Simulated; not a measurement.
# Notes on YbSb

```
Yb Sb
1.0
     0.00000    2.97793    2.97793
     2.97793    0.00000    2.97793
     2.97793    2.97793    0.00000
Yb Sb
1 1
Direct
  0.00000 0.00000 0.00000
  0.50000 0.50000 0.50000
```

Single point with PBE, no spin polarisation. Cutoff 420 eV, PAW datasets, 7×7×7 Γ-centred k mesh, fermi-dirac filling (width 0.1 eV).

Problem. How is the charge shared?

Solution. Bader charges in e: Yb +1.32, Sb -1.32. In the mean Yb gives up most and Sb takes most.

Problem. Is it stable against the elements?

Solution. -0.74 eV an atom against the elements' usual phases (free molecules for gases, crystals otherwise, with no correction for O₂ or N₂), so it is bound against them; other compounds may still compete. Relaxing would lower it.

Problem. Is there a gap?

Solution. It is a metal, with about 2.8 states/eV a cell as the mean within 0.25 eV of the Fermi level, mostly Yb f (53 %), Sb p (30 %) and Yb d (15 %).

Problem. What does the stress say?

Solution. The pressure is 8.1 GPa (compression positive), so with the atoms held at these fractions the cell would first expand.

Origin: a database entry at a rescaled volume. Caveats: no spin polarisation, so a magnetic state may lie lower; f levels without a U or exact exchange are poorly placed.

The run behind this (2 atoms in its input) needed 15 s (wall time) on one thread (processor not recorded). The program was a development build.
